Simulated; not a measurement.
Trial inputs on NbIr

The reference input for the program (plane-wave DFT with PAW):

```yaml
crystal:
  lattice:
    - [2.848, 0.0, 0.0]
    - [0.0, 2.848, 0.0]
    - [0.0, 0.0, 3.863]
  atoms:
    - { symbol: Nb, position: [0.5, 0.5, 0.5] }
    - { symbol: Ir, position: [0.0, 0.0, 0.0] }
basis:
  ecutwfc: 420
kpoints:
  mp_grid: { grid: [6, 6, 4] }
hamiltonian:
  xc: pbe
scf:
  occupations: { method: gaussian, width: 0.1 }
output:
  forces: true
  stress: true
  eigenvalues: true
```

Command:

```bash
dft run input.yaml --threads 1 --pin off --max-ram 1331MiB --backend cpu --events-out ev --progress --plain --runs-dir out
```

The run converges in 6 SCF iterations on 30 irreducible k-points: pressure 7.58 GPa, no gap.

The inputs are trials, many of them unsound on purpose. Their numbers show the effect of the settings and aren't properties of the material. Each trial's input is given as a difference from the reference's; energies are extrapolated to zero smearing where there is one, and pressure is positive in compression.

Trial 1:

```diff
 crystal:
   atoms:
-    - { symbol: Nb, position: [0.5, 0.5, 0.5] }
-    - { symbol: Ir, position: [0.0, 0.0, 0.0] }
+    - { symbol: Nb, position: [0.5, 0.5, 0.5], spin: 0.5 }
+    - { symbol: Ir, position: [0.0, 0.0, 0.0], spin: 0.5 }
 scf:
-  occupations: { method: gaussian, width: 0.1 }
+  occupations: { method: fermi_dirac, width: 0.15 }
+  lower_state_search: "off"
 output:
+  populations: true
+magnetization:
+  spin_polarized: true
```

The run converges in 16 SCF iterations on 30 irreducible k-points: energy 0.51 meV per atom above the reference, pressure 7.65 GPa, no gap, cell moment 0.00 μB. It warns that the starting moments were lost.

Run times: of two timed runs behind this (PBE single point; inputs of 2 atoms), the shorter took 4.3 s of wall time and the longer 16 s, on one thread (processor not recorded). The program was a development build.
